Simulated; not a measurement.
The calculation used DFT PBE, scalar-relativistic, plane waves, PAW. All cells share a 420 eV cutoff and Γ-centred k meshes spaced at most about 0.3 Å⁻¹ (about 0.25 or finer for metals, 2π included). No spin polarisation.

All energies are static (0 K, no zero-point motion).

Two forms of Cr2B were relaxed alike.

1.

```yaml
crystal:
  lattice:
    - [3.11562, 0.00000, 0.00000]
    - [0.00000, 3.11562, 0.00000]
    - [0.00000, 0.00000, 5.97690]
  atoms:
    - { symbol: Cr, position: [0.00000, 0.00000, 0.00000] }
    - { symbol: Cr, position: [0.50000, 0.50000, 0.00000] }
    - { symbol: Cr, position: [0.00000, 0.50000, 0.35629] }
    - { symbol: Cr, position: [0.50000, 0.00000, 0.64371] }
    - { symbol: B, position: [0.00000, 0.50000, 0.72308] }
    - { symbol: B, position: [0.50000, 0.00000, 0.27692] }
```

2.

```yaml
crystal:
  lattice:
    - [0.00000, 3.67062, 7.29114]
    - [2.10617, 0.00000, 7.29114]
    - [2.10617, 3.67062, 0.00000]
  atoms:
    - { symbol: Cr, position: [0.83304, 0.83304, 0.66696] }
    - { symbol: Cr, position: [0.41696, 0.41696, 0.58304] }
    - { symbol: Cr, position: [0.41500, 0.08500, 0.41500] }
    - { symbol: Cr, position: [0.58304, 0.58304, 0.41696] }
    - { symbol: Cr, position: [0.83500, 0.16500, 0.83500] }
    - { symbol: Cr, position: [0.08500, 0.41500, 0.08500] }
    - { symbol: Cr, position: [0.66696, 0.66696, 0.83304] }
    - { symbol: Cr, position: [0.16500, 0.83500, 0.16500] }
    - { symbol: B, position: [0.87438, 0.87438, 0.12562] }
    - { symbol: B, position: [0.12438, 0.12438, 0.37562] }
    - { symbol: B, position: [0.12562, 0.12562, 0.87438] }
    - { symbol: B, position: [0.37562, 0.37562, 0.12438] }
```

Problem. Which is lower in energy, and by how much?

Solution. Cell 2 is lower, by 232 meV/atom. Cell 1 has space group P4/nmm (No. 129), 9.7 Å³/atom and no gap on its mesh; cell 2 has space group Fddd (No. 70), 9.4 Å³/atom and no gap. Counting B atoms around Cr (those within 1.25 times the shortest such distance or 1.15 times the sum of covalent radii; a slash parts the counts of unlike sites), cell 1 has Cr 4/5 and cell 2 has Cr 4. Origin: cell 1, invented; cell 2, reached from a Materials Project cell.

A magnetic state wasn't ruled out in cells without spin, among them P4/nmm, Fddd. Cells relaxed within their symmetry can be saddle points.
